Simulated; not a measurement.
**Al$_{2}$Ru: do energies and stresses tell the same story?**

Theory: DFT PBE, scalar-relativistic, plane waves, PAW.

Cutoff 420 eV; k points 18×18×18 on the computed 3-atom cell (Γ-centred); Gaussian smearing, width 0.10 eV; no spin polarisation.

Relaxed cell: I4/mmm, a = 3.150 Å, b = 3.150 Å, c = 8.474 Å, α = 90.00°, β = 90.00°, γ = 90.00°, 3 atoms in the primitive cell. Whether it is the stable form of this composition wasn't checked.

Energies at zero smearing and pressures from the stress tensor, at volumes with shape and atoms relaxed:
```csv
V (Å³/atom),E − E(first) (meV/atom),P (GPa)
12.331,0.00,28.37
12.751,-62.43,19.47
13.171,-103.31,11.91
13.592,-125.87,5.48
14.012,-132.86,0.02
14.432,-126.62,-4.62
14.853,-109.18,-8.54
15.413,-71.45,-12.83
```

Q: Check P = −dE/dV between neighbouring volumes, and get the bulk modulus from the pressures alone.

A: With 1 eV/Å³ = 160.2 GPa:
| middle V (Å³/atom) | −ΔE/ΔV (GPa) | mean P (GPa) |
| --- | --- | --- |
| 12.541 | 23.796 | 23.922 |
| 12.961 | 15.580 | 15.688 |
| 13.382 | 8.597 | 8.693 |
| 13.802 | 2.663 | 2.751 |
| 14.222 | -2.376 | -2.296 |
| 14.643 | -6.649 | -6.578 |
| 15.133 | -10.785 | -10.687 |

The two differ by 0.13 GPa at most. The mean of two end pressures misses the average over a step by about ΔV² P″/12, up to 0.12 GPa here; with that taken off 0.02 GPa remains. Around V = 14.012 Å³/atom, the two neighbours give B = −V ΔP/ΔV = 14.012 × 10.09 / 0.841 = 168.2 GPa, against B0 = 167.1 GPa from the Birch–Murnaghan fit of the energies.

Wall time of the runs with 3 atoms in the input, where recorded: PBE fixed-volume relaxation (7 runs), 45 to 60 s each on one thread (processor not recorded); PBE cell relaxation, 65 s on one thread of Arm Neoverse V2; PBE single point, 73 s on one thread of Arm Neoverse V2. Each time covers all that its run computed. Some hosts were shared, and the program was a development build.
